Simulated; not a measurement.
Runs of the program on AlCu. The typed cell holds 10 atoms: a = 4.056 Å, b = 6.315 Å, c = 6.325 Å, α = 65.49°, β = 71.36°, γ = 71.44°. The cell comes from a database or a generator and needn't be the stable form of this composition.

```csv
task,level,cell,k mesh,cutoff (eV),basis error allowed,gap on the mesh (eV),pressure (GPa),relaxed volume (Å³/atom),largest force (eV/Å)
single point,PBE,"atoms moved at random, drawn with an rms of 0.05 Å",7 × 5 × 5,321,0.001 eV/atom,none,4.4,-,0.90
single point,PBE,as given,7 × 5 × 5,299,0.001 eV/atom,none,4.1,-,(b)
relaxation of cell and atoms,PBEsol,relaxed,6 × 4 × 4,-,0.002 eV/atom,-,0.0,13.61,-
relaxation of cell and atoms,PBE,relaxed,6 × 4 × 4,-,0.002 eV/atom,-,0.0,14.11,-
relaxation of cell and atoms,LDA,relaxed,6 × 4 × 4,-,0.002 eV/atom,-,0.0,(a),-
```

Alike in all rows: potentials or basis all-electron LAPW, scalar-relativistic; no spin polarisation; smearing fermi-dirac 0.05 eV.

Q: Fill in the values left out.

A: (a) 13.18; (b) 0.07.

Caveats: the k mesh is thin for a metal, which can move the energy by tens of meV per atom (some runs).

A gap of «none» marks a metal or a gap under the smearing width.

Timing: 5 timed runs behind this (inputs of 10 atoms) took 90 s to 3.9 min of wall time each (median 3.4 min), on 8 threads of Intel Xeon Platinum 8259CL (Skylake/Cascade Lake) or Intel Xeon at 2.5 GHz (Skylake/Cascade Lake). The hosts were shared with other jobs. The program was a development build.
